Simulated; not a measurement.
MnS: the effect of functional

Crystal: MnS.

```
CELL_PARAMETERS angstrom
0.00000 2.56930 2.56930
2.56930 0.00000 2.56930
2.56930 2.56930 0.00000
ATOMIC_POSITIONS crystal
Mn 0.00000 0.00000 0.00000
S 0.50000 0.50000 0.50000
```

The cell isn't the ideal one: volume scaled by 0.96.

Alike in all runs:

| Property | Result |
| --- | --- |
| Program | unnamed code |
| Task | single point |
| Potentials or basis | all-electron LAPW, scalar-relativistic |
| Basis error allowed | 0.001 eV/atom |
| k mesh | 9 × 9 × 9 |
| Occupations | fermi-dirac, width 0.05 eV |
| Spin | collinear spin, ferromagnetic start |
| Starting moments | [4.0, 0.0] μB |

Problem. One run gave: pressure 3.5 GPa; moment 4.92 μB. Which functional did it use?
A. PBEsol
B. r2SCAN
C. LDA

Solution. B.

| functional | cutoff | pressure (GPa) | moment (μB) |
| --- | --- | --- | --- |
| LDA | 224 eV (chosen from the basis error) | -10.6 | 4.42 |
| PBEsol | 223 eV (chosen from the basis error) | -5.5 | 4.58 |
| r2SCAN | 223 eV (chosen from the basis error) | 3.5 | 4.92 |

Caveats: a cell with one magnetic atom can't hold antiferromagnetic order, which such compounds often take.

Wall time of the runs with 2 atoms in the input: LDA single point, 8.3 s; PBEsol single point, 8.4 s; r2SCAN single point, 16 s. They ran on 2 threads of Intel Xeon Platinum 8488C (Sapphire Rapids). Each time covers all that its run computed. The hosts were shared with other jobs. The program was a development build.
